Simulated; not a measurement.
A plane-wave DFT run (scalar-relativistic PAW potentials unless the input names others): input and command.

```yaml
crystal:
  lattice:
    - [-5.7769209523, 3.3353068668, -6.3650227274]
    - [5.7769209522, 3.3353068669, -6.3650227274]
    - [1.0e-10, -6.6706137337, -6.3650227274]
  atoms:
    - { symbol: V, position: [0.4231054368, 0.0887042916, 0.422843648], spin: 3.0 }
    - { symbol: Si, position: [0.756455629, 0.0900332156, 0.0897245329] }
    - { symbol: Si, position: [0.0899457714, 0.4234314136, 0.4231574337] }
    - { symbol: Si, position: [0.7569841773, 0.7562946696, 0.4232182619] }
    - { symbol: Si, position: [0.4234788936, 0.4234320537, 0.0897070651] }
    - { symbol: Si, position: [0.0900048886, 0.0900272812, 0.756156923] }
    - { symbol: Si, position: [0.7568925453, 0.4233699107, 0.7566020533] }
    - { symbol: Si, position: [0.0901092105, 0.7571535426, 0.0898155995] }
    - { symbol: Si, position: [0.4235409313, 0.7562321123, 0.7566993709] }
    - { symbol: Si, position: [0.0325459547, 0.0341099209, 0.3673284624] }
    - { symbol: Si, position: [0.3675971698, 0.0341175134, 0.0322301935] }
    - { symbol: Si, position: [0.703296652, 0.369897861, 0.3673935602] }
    - { symbol: Si, position: [0.3677895504, 0.6987228223, 0.3675095374] }
    - { symbol: Si, position: [0.0345500951, 0.3678771803, 0.0342606785] }
    - { symbol: Si, position: [0.7029492466, 0.0348700077, 0.7026514044] }
    - { symbol: Si, position: [0.3676693807, 0.3698773936, 0.7030138887] }
    - { symbol: Si, position: [0.701358808, 0.7011737228, 0.0341500396] }
    - { symbol: Si, position: [0.0344392512, 0.7011622131, 0.7010353538] }
    - { symbol: Si, position: [0.2956138192, 0.9620531284, 0.2952801585] }
    - { symbol: Si, position: [0.631753564, 0.9655138432, 0.9659039006] }
    - { symbol: Si, position: [0.9664339214, 0.2985243445, 0.2985651905] }
    - { symbol: Si, position: [0.6320512519, 0.6331327062, 0.2984215947] }
    - { symbol: Si, position: [0.2988876146, 0.2985362772, 0.9661647126] }
    - { symbol: Si, position: [0.9661840976, 0.9654856879, 0.6314930678] }
    - { symbol: Si, position: [0.6319377747, 0.2991648993, 0.6316650607] }
    - { symbol: Si, position: [0.9655674142, 0.6322150327, 0.9652320379] }
    - { symbol: Si, position: [0.298710648, 0.633115561, 0.6317626325] }
    - { symbol: Si, position: [0.9083586816, 0.9096626187, 0.2427997728] }
    - { symbol: Si, position: [0.2431193621, 0.9096325287, 0.9080513909] }
    - { symbol: Si, position: [0.5810058478, 0.2479164593, 0.2408465164] }
    - { symbol: Si, position: [0.2429031336, 0.5753250617, 0.2426240319] }
    - { symbol: Si, position: [0.9100362008, 0.2429278221, 0.9097499353] }
    - { symbol: Si, position: [0.5814726639, 0.9067574795, 0.5811988234] }
    - { symbol: Si, position: [0.2410941339, 0.2479448087, 0.5806929403] }
    - { symbol: Si, position: [0.5765440148, 0.5764403757, 0.9098135602] }
    - { symbol: Si, position: [0.9101032634, 0.5764293456, 0.5762172749] }
  host:
    lattice:
      - [3.8512806348, 0.0, 0.0]
      - [-1.9256403174, 3.3353068669, 0.0]
      - [0.0, 0.0, 6.3650227274]
    atoms:
      - { symbol: Si, position: [0.3333333333, 0.6666666667, 0.0629309403] }
      - { symbol: Si, position: [0.6666666667, 0.3333333333, 0.5629309403] }
      - { symbol: Si, position: [0.3333333333, 0.6666666667, 0.4370690597] }
      - { symbol: Si, position: [0.6666666667, 0.3333333333, 0.9370690597] }
basis:
  ecutwfc: 420
  xc_grid: 2
kpoints:
  mp_grid: { grid: [2, 2, 2], shift: [0.5, 0.5, 0.5] }
hamiltonian:
  xc: pbe
  hubbard: { sites: [{ species: V, l: f, u_eff: 4.0 }] }
scf:
  occupations: { method: gaussian, width: 0.02 }
  max_iter: 100
output:
  forces: true
  eigenvalues: true
magnetization:
  spin_polarized: true
relax:
  adjacent_minimum: "off"
  f_tol: 0.025
  max_steps: 45
```

```bash
dft run input.yaml --threads 4 --pin off --max-ram 10240MiB --backend cpu --events-out ev --progress --plain --runs-dir out
```

Problem. Will this input run?

Solution. The program refuses it, because of a U on a shell that isn't there (hamiltonian.hubbard: not typed → {"sites": [{"species": "V", "l": "f", "u_eff": 4.0}]}). Without that key it is accepted.

Abridged log:
```
Error: inconsistent input (hamiltonian.hubbard.sites[].l, hamiltonian.hubbard.sites[].shell): the file of V doesn't list 4f, and it can't be added: PBE doesn't bind the shell 4f of the free atom, whose level lies at +1.07 eV. Type an atom or ion with it (hamiltonian.pseudopotentials.projection_atoms), take another file or name another shell
```